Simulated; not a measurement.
**BaCuAs: energy from the work of forces and stress**

```
Ba Cu As
1.0
     4.33874    0.00000    0.00000
    -2.16937    3.75746    0.00000
     0.00000    0.00000    9.32447
Ba Cu As
2 2 2
Direct
  0.00000 0.00000 0.50000
  0.00000 0.00000 0.00000
  0.66667 0.33333 0.25000
  0.33333 0.66667 0.75000
  0.33333 0.66667 0.25000
  0.66667 0.33333 0.75000
```

Level of theory: DFT PBE, scalar-relativistic, plane waves, PAW.

Plane waves to 420 eV, a k mesh through Γ of 9×9×4 on the computed 6-atom cell and Gaussian smearing (0.10 eV); no spin polarisation.

At the start the stress (GPa, compression positive, xx yy zz yz xz xy) is 0.69 0.69 -0.07 0.00 0.00 0.00 and all forces are under 0.005 eV/Å. Each variant moves atoms by u and then strains the cell by ε, so an atom ends at (r + u)(1 + ε); shears are tensor components, each standing twice in ε. The starting volume is 152.01 Å³.

Variant 1: strain (xx yy zz yz xz xy, %) 3.92 3.92 0.92 0.00 0.00 0.00. There the stress is -3.91 -3.91 -2.56 0.00 0.00 0.00 GPa.

Variant 2: strain (xx yy zz yz xz xy, %) -0.86 -0.86 5.14 0.00 0.00 0.00. There the stress is 0.26 0.26 -3.44 0.00 0.00 0.00 GPa.

Variant 3: strain (xx yy zz yz xz xy, %) -3.25 -3.25 -0.25 0.00 0.00 0.00. There the stress is 6.03 6.03 2.78 0.00 0.00 0.00 GPa.

Variant 4: strain (xx yy zz yz xz xy, %) 4.45 4.45 5.95 0.00 0.00 0.00. There the stress is -4.92 -4.92 -5.60 0.00 0.00 0.00 GPa.

Task: Estimate each change of free energy from forces and stresses by the trapezoid rule along the path (r + tu)(1 + tε), t from 0 to 1, and compare with the computed change.

Result: The derivative of the energy along the path is −F·u(1 + tε) for the atoms and −V σ(1 + tε)⁻¹ : ε for the cell, with F, σ and V taken at t (σ positive in compression; 1 eV/Å³ = 160.2 GPa). Averaging t = 0 and t = 1 gives, in meV per atom:
```csv
variant,work on atoms,work on cell,sum,computed
1,0.0,23.3,23.3,25.3
2,0.0,15.3,15.3,16.0
3,0.0,33.9,33.9,32.9
4,0.0,62.6,62.6,69.1
```

The rule is exact for a quadratic energy surface and overshoots a term ct³ by c/2, so the difference between the last two columns measures the net anharmonic part along the path (terms of opposite sign can cancel, and the finite basis adds a little): 3 to 9 % here.

Time and hardware: 5 timed runs behind this (PBE single point; inputs of 6 atoms) took 16 to 24 s of wall time each (median 19 s), on one thread (processor not recorded). The program was a development build.
